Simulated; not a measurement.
CsI: eigenvalues along the path

```xyz
2
Lattice="0.0000 3.9051 3.9051 3.9051 0.0000 3.9051 3.9051 3.9051 0.0000" Properties=species:S:1:pos:R:3 pbc="T T T"
Cs    0.0000    0.0000    0.0000
I     3.9051    3.9051    3.9051
```

Atom numbers follow the list: Cs1, I2.

Structure from Materials Project entry mp-614603 (possibly hypothetical), not relaxed further.

No spin–orbit coupling, which matters for the heavy atoms here.

Method: DFT, PBE, all-electron LAPW, scalar-relativistic.

The runs use a Γ-centred 6×6×6 k mesh, Fermi–Dirac smearing of 0.03 eV, basis error target 0.5 meV/atom, no spin polarisation.

Path points, in fractions of the reciprocal vectors: Γ (0.000, 0.000, 0.000), X (0.500, 0.000, 0.500), U (0.625, 0.250, 0.625), K (0.375, 0.375, 0.750), L (0.500, 0.500, 0.500), W (0.500, 0.250, 0.750). Levels in eV from the valence-band top; bands 18 to 28, counted from the lowest band of the run. The gap is 3.90 eV, direct at Γ.

```
# k(1/Å) point b18 b19 b20 b21 b22 b23 b24 b25 b26 b27 b28
0.000 Γ -19.94 -10.19 -6.74 -6.74 -6.74 0.00 0.00 0.00 3.90 5.68 5.68
0.101 - -19.94 -10.19 -6.75 -6.75 -6.74 -0.07 -0.01 -0.01 4.01 5.60 5.76
0.201 - -19.94 -10.19 -6.75 -6.75 -6.73 -0.23 -0.02 -0.02 4.26 5.41 5.99
0.302 - -19.94 -10.19 -6.76 -6.76 -6.72 -0.39 -0.04 -0.04 4.58 5.18 6.36
0.402 - -19.94 -10.19 -6.78 -6.78 -6.74 -0.48 -0.06 -0.06 4.91 4.95 6.56
0.503 - -19.94 -10.18 -6.79 -6.79 -6.78 -0.48 -0.08 -0.08 4.76 5.23 6.71
0.603 - -19.94 -10.17 -6.84 -6.80 -6.80 -0.41 -0.09 -0.09 4.61 5.54 6.85
0.704 - -19.93 -10.16 -6.88 -6.80 -6.80 -0.33 -0.09 -0.09 4.53 5.78 6.95
0.804 X -19.93 -10.16 -6.90 -6.81 -6.81 -0.29 -0.10 -0.10 4.49 5.88 6.99
0.840 - -19.93 -10.16 -6.90 -6.81 -6.81 -0.29 -0.10 -0.10 4.51 5.89 7.00
0.876 - -19.93 -10.16 -6.90 -6.81 -6.80 -0.29 -0.12 -0.10 4.54 5.94 7.04
0.911 - -19.93 -10.16 -6.90 -6.80 -6.80 -0.28 -0.14 -0.12 4.59 6.01 7.09
0.947 - -19.93 -10.16 -6.89 -6.80 -6.80 -0.28 -0.18 -0.13 4.66 6.11 7.17
0.982 - -19.93 -10.17 -6.89 -6.80 -6.79 -0.28 -0.22 -0.15 4.75 6.23 7.17
1.018 - -19.93 -10.17 -6.89 -6.79 -6.78 -0.27 -0.27 -0.17 4.85 6.38 7.00
1.053 - -19.93 -10.17 -6.88 -6.79 -6.78 -0.32 -0.26 -0.19 4.97 6.55 6.85
1.089 U -19.93 -10.18 -6.87 -6.78 -6.77 -0.37 -0.26 -0.21 5.11 6.69 6.74
1.150 - -19.93 -10.18 -6.87 -6.79 -6.76 -0.40 -0.25 -0.22 5.20 6.53 6.82
1.212 - -19.93 -10.18 -6.86 -6.81 -6.74 -0.43 -0.25 -0.23 5.35 6.28 6.85
1.274 - -19.93 -10.18 -6.85 -6.82 -6.73 -0.45 -0.24 -0.23 5.53 6.02 6.84
1.335 - -19.93 -10.18 -6.84 -6.84 -6.73 -0.46 -0.24 -0.23 5.73 5.79 6.84
1.397 - -19.93 -10.18 -6.85 -6.82 -6.73 -0.45 -0.24 -0.23 5.53 6.02 6.84
1.458 - -19.93 -10.18 -6.86 -6.81 -6.74 -0.43 -0.25 -0.23 5.35 6.28 6.85
1.520 - -19.93 -10.18 -6.87 -6.79 -6.76 -0.40 -0.25 -0.22 5.20 6.53 6.82
1.582 K -19.93 -10.18 -6.87 -6.78 -6.77 -0.37 -0.26 -0.21 5.11 6.69 6.74
1.688 - -19.94 -10.19 -6.85 -6.77 -6.75 -0.51 -0.27 -0.23 5.55 6.28 6.72
1.795 - -19.94 -10.20 -6.83 -6.76 -6.73 -0.59 -0.31 -0.19 5.82 5.96 6.67
1.902 - -19.94 -10.21 -6.81 -6.74 -6.72 -0.60 -0.30 -0.15 5.61 5.72 6.56
2.008 - -19.94 -10.21 -6.79 -6.74 -6.71 -0.53 -0.26 -0.10 5.21 5.59 6.25
2.115 - -19.94 -10.20 -6.77 -6.74 -6.72 -0.39 -0.18 -0.06 4.76 5.55 6.00
2.222 - -19.94 -10.19 -6.75 -6.74 -6.73 -0.21 -0.10 -0.03 4.34 5.58 5.82
2.328 - -19.94 -10.19 -6.75 -6.74 -6.74 -0.06 -0.03 -0.01 4.02 5.64 5.71
2.435 Γ -19.94 -10.19 -6.74 -6.74 -6.74 0.00 0.00 0.00 3.90 5.68 5.68
2.522 - -19.94 -10.19 -6.74 -6.74 -6.74 -0.04 -0.01 -0.01 3.99 5.67 5.71
2.609 - -19.94 -10.19 -6.74 -6.74 -6.74 -0.14 -0.05 -0.05 4.21 5.65 5.82
2.696 - -19.94 -10.20 -6.74 -6.74 -6.73 -0.28 -0.11 -0.11 4.55 5.65 6.00
2.783 - -19.94 -10.21 -6.75 -6.75 -6.72 -0.43 -0.17 -0.17 4.94 5.72 6.23
2.870 - -19.94 -10.21 -6.75 -6.75 -6.72 -0.57 -0.23 -0.23 5.32 5.87 6.53
2.957 - -19.94 -10.22 -6.75 -6.75 -6.71 -0.67 -0.28 -0.28 5.60 6.10 6.86
3.044 - -19.94 -10.22 -6.75 -6.75 -6.70 -0.74 -0.31 -0.31 5.79 6.29 7.19
3.132 L -19.94 -10.22 -6.75 -6.75 -6.70 -0.76 -0.32 -0.32 5.86 6.34 7.35
3.203 - -19.94 -10.22 -6.75 -6.75 -6.71 -0.75 -0.32 -0.32 5.86 6.32 7.33
3.274 - -19.94 -10.22 -6.76 -6.75 -6.71 -0.71 -0.31 -0.31 5.84 6.25 7.28
3.345 - -19.94 -10.21 -6.78 -6.77 -6.72 -0.65 -0.30 -0.29 5.82 6.15 7.20
3.416 - -19.94 -10.20 -6.80 -6.79 -6.73 -0.58 -0.28 -0.27 5.79 6.02 7.10
3.487 - -19.94 -10.19 -6.82 -6.81 -6.73 -0.52 -0.26 -0.25 5.76 5.89 6.99
3.558 - -19.93 -10.18 -6.84 -6.84 -6.73 -0.46 -0.24 -0.23 5.73 5.79 6.84
3.629 - -19.93 -10.18 -6.85 -6.85 -6.73 -0.43 -0.22 -0.22 5.71 5.73 6.73
3.700 W -19.93 -10.18 -6.85 -6.85 -6.73 -0.41 -0.22 -0.22 5.71 5.71 6.69
3.751 - -19.93 -10.18 -6.86 -6.85 -6.73 -0.40 -0.23 -0.20 5.44 5.99 6.62
3.801 - -19.93 -10.17 -6.87 -6.84 -6.74 -0.37 -0.25 -0.18 5.21 6.29 6.51
3.851 - -19.93 -10.17 -6.88 -6.83 -6.75 -0.32 -0.26 -0.16 5.00 6.38 6.60
3.902 - -19.93 -10.17 -6.89 -6.82 -6.77 -0.27 -0.26 -0.14 4.82 6.24 6.91
3.952 - -19.93 -10.16 -6.89 -6.82 -6.78 -0.28 -0.20 -0.12 4.68 6.11 7.21
4.002 - -19.93 -10.16 -6.90 -6.81 -6.80 -0.29 -0.14 -0.11 4.58 5.99 7.09
4.052 - -19.93 -10.16 -6.90 -6.81 -6.80 -0.29 -0.11 -0.10 4.52 5.91 7.02
4.103 X -19.93 -10.16 -6.90 -6.81 -6.81 -0.29 -0.10 -0.10 4.49 5.88 6.99
```

Time and hardware: the run behind this (2 atoms in its input) needed 11 s of wall time on one thread (processor not recorded). The program was a development build.
